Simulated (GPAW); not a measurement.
Here is a GPAW 26.7.0 calculation.

File run.py:

```python
from ase import Atoms
from ase.calculators.mixing import SumCalculator
from ase.filters import FrechetCellFilter
from ase.io import write
from ase.optimize import BFGS
from dftd3.ase import DFTD3
from gpaw import GPAW, PW, setup_paths

setup_paths.insert(0, '.')

atoms = Atoms(['Si', 'Si', 'C', 'C'],
              cell=[[3.076, 0.0, 0.0],
                    [-1.538, 2.663894142, 0.0],
                    [0.0, 0.0, 5.048]],
              scaled_positions=[[0.6666666667, 0.3333333333, 0.5],
                                [0.3333333333, 0.6666666667, 0.0],
                                [0.6666666667, 0.3333333333, 0.885],
                                [0.3333333333, 0.6666666667, 0.385]],
              pbc=True)

calc = GPAW(mode=PW(800),
            xc='PBEsol',
            kpts={'size': (7, 7, 4), 'gamma': True},
            occupations={'name': 'fermi-dirac', 'width': 0.05},
            nbands=18,
            convergence={'density': 1e-05, 'forces': 0.0001},
            maxiter=150,
            txt='gpaw.txt')
atoms.calc = SumCalculator([calc, DFTD3(method='pbesol', damping='d3zero')])
opt = BFGS(FrechetCellFilter(atoms), trajectory='relax.traj', logfile='-')
done = opt.run(fmax=0.02, steps=60)
calc.write('gs.gpw')
write('result.traj', atoms)
print('Converged:', done)
print('Cell:', atoms.cell.cellpar().round(4))
print('Volume:', round(atoms.get_volume(), 4))
print(atoms.get_scaled_positions().round(5))
```

Potentials or basis: PAW data sets generated in the run's folder for this functional, pw.

Command:

```console
$ gpaw-setup -f PBEsol C Si
$ OMP_NUM_THREADS=1 python run.py
```

What does it give for the space group after relaxing (to 0.05 Å)?

P6_3mc (No. 186).

What does it give for the relaxed volume?

10.32 Å³/atom.

Final structure:
```
Si C
1.0
     3.07453    0.00000    0.00000
    -1.53726    2.66262    0.00000
     0.00000    0.00000    5.04246
Si C
2 2
Direct
  0.66667 0.33333 0.50449
  0.33333 0.66667 0.00449
  0.66667 0.33333 0.88051
  0.33333 0.66667 0.38051
```

Caveat: the real-space grid changes only in steps as the cell moves.

The PBEsol+D3 cell relaxation behind this (4 atoms in its input) took 2.1 min (wall time) on one thread of Intel Xeon Platinum 8488C (Sapphire Rapids). The host was shared with other jobs.
